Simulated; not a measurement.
**SiO2 with boron replacing Si — gradients around a point defect**

Defect: boron replacing Si, cell charge -1, 54 atoms; a supercell of SiO2 (quartz type, P3_221) built from a refined structure from the COD, with the ions relaxed around the defect (PBE).

Space group C2 (No. 5); a = 8.5154, b = 14.7491, c = 10.8168 Å.

```csv
site,Wyckoff,site symmetry,x,y,z
B,2b,2,0.5000,0.3415,0.5000
Si2,2a,2,0.5000,0.3439,0.0000
Si3,2b,2,0.5000,0.0095,0.5000
Si4,2a,2,0.5000,0.0085,0.0000
Si5,2b,2,0.5000,0.6801,0.5000
Si6,2a,2,0.5000,0.6782,0.0000
Si7,4c,1,0.7673,0.0785,0.6670
Si8,4c,1,0.7656,0.0783,0.1729
Si9,4c,1,0.2791,0.2475,0.6586
Si10,4c,1,0.2665,0.2456,0.1678
Si11,4c,1,0.2519,0.9094,0.6568
Si12,4c,1,0.2640,0.9102,0.1680
O19,4c,1,0.8741,0.9006,0.4516
O20,4c,1,0.8639,0.9086,0.9440
O21,4c,1,0.3667,0.0746,0.4393
O22,4c,1,0.3650,0.0717,0.9379
O23,4c,1,0.3615,0.7431,0.4446
O24,4c,1,0.3645,0.7430,0.9421
O25,4c,1,0.4403,0.2831,0.6014
O26,4c,1,0.4318,0.2795,0.1092
O27,4c,1,0.4213,0.9462,0.6056
O28,4c,1,0.4291,0.9445,0.1091
O29,4c,1,0.4310,0.6156,0.6097
O30,4c,1,0.4276,0.6152,0.1096
O31,4c,1,0.7124,0.8109,0.7723
O32,4c,1,0.7073,0.8129,0.2758
O33,4c,1,0.1967,0.9800,0.7667
O34,4c,1,0.2024,0.9792,0.2740
O35,4c,1,0.7067,0.1444,0.7779
O36,4c,1,0.7004,0.1465,0.2793
```

One atom of each set is listed; the run and its k-mesh use a cell of 54 atoms with edges of 8.52, 8.52, 10.82 Å.

Level of theory: DFT, PBE, plane waves and PAW, scalar-relativistic, 420 eV cutoff, Γ-centred 3×3×2 k-points, Fermi–Dirac smearing 0.01 eV, cell charge -1.

C_Q = eQV_zz/h, which is 24.18 MHz for Q = 1 b and V_zz = 10²¹ V/m²; η = (V_xx − V_yy)/V_zz.

Moments used: Q(11B) = 40.59 mb; Q(17O) = -25.58 mb. A dash for C_Q marks nuclei without such a moment.

The last gradient column comes from a run on the pure host: its own cell of 9 atoms at the same lattice, PBE, 6×6×5 k-points, ions relaxed with PBE. Small differences can come from the two k-meshes.

Task: What gradients do the nuclei at and around the defect feel?

Result: The run is not spin-polarised.

| site | atoms alike | distance (Å) | to the next image (Å) | V_zz (10²¹ V/m²) | η | C_Q (MHz) | V_zz (η) in the pure host |
| --- | --- | --- | --- | --- | --- | --- | --- |
| B | 1 | 0.00 | 8.52 | 0.10 | 0.96 | 0.101 | Si 0.67 (0.59) |
| O19 | 2 | 1.48 | 7.26 | 10.87 | 0.20 | -6.72 | 9.35 (0.25) |
| O25 | 2 | 1.48 | 7.59 | 10.79 | 0.22 | -6.67 | 9.35 (0.25) |
| Si9 | 2 | 2.90 | 6.67 | -2.77 | 0.36 | – | 0.67 (0.59) |
| Si11 | 2 | 2.91 | 6.67 | -2.57 | 0.32 | – | 0.67 (0.59) |
| O23 | 2 | 3.46 | 5.66 | 9.62 | 0.22 | -5.95 | 9.35 (0.25) |
| O32 | 2 | 3.50 | 6.51 | 9.36 | 0.28 | -5.79 | 9.35 (0.25) |
| O34 | 2 | 3.62 | 6.40 | 9.45 | 0.20 | -5.84 | 9.35 (0.25) |
| O31 | 2 | 3.86 | 6.76 | 9.25 | 0.23 | -5.72 | 9.35 (0.25) |
| O22 | 2 | 6.29 | 6.60 | 9.83 | 0.20 | -6.08 | 9.35 (0.25) |
| Si4 | 1 | 7.31 | 7.31 | 0.93 | 0.58 | – | 0.67 (0.59) |

The nearest sites are listed, then the nearest (where missing) and the farthest of each element: 11 of 30 sites, with |V_zz| up to 9.90 on the others.

Against the pure host, among the host's own atoms, the gradient tensor moves most on Si11 at 2.91 Å, by 2.59 along its most changed direction (V_zz from 0.67 to -2.57, now along another axis); on Si4, the farthest listed (7.31 Å), it moves by 0.42. On Si9 and Si11 the largest value lies along another axis than in the host, so the two V_zz can't be compared directly.

The impurity has 4 O at 1.48 Å.

The defect repeats with the cell of 54 atoms, so it feels its images. O22 and Si4 lie about as near to a second image as to the first, so V_zz and η there (zeros too) aren't those beside a lone defect. The relaxation keeps the site symmetry 2 of the start, so the impurity can move only along its axis; a start off the site could end lower. A uniform background compensates the cell's charge. Where η is near 1 the sign of V_zz means little.

Timing: of two timed runs behind this (inputs of 9 to 54 atoms), the shorter took 52 s of wall time and the longer 11 min, on one thread of Arm Neoverse V2 or Intel Xeon Platinum 8488C (Sapphire Rapids). Launch command: `dft run input.yaml --threads 1 --pin off --max-ram 3072MiB --backend cpu --events-out ev --progress --plain --runs-dir out`. The machines were shared with other jobs. The program was a development build.
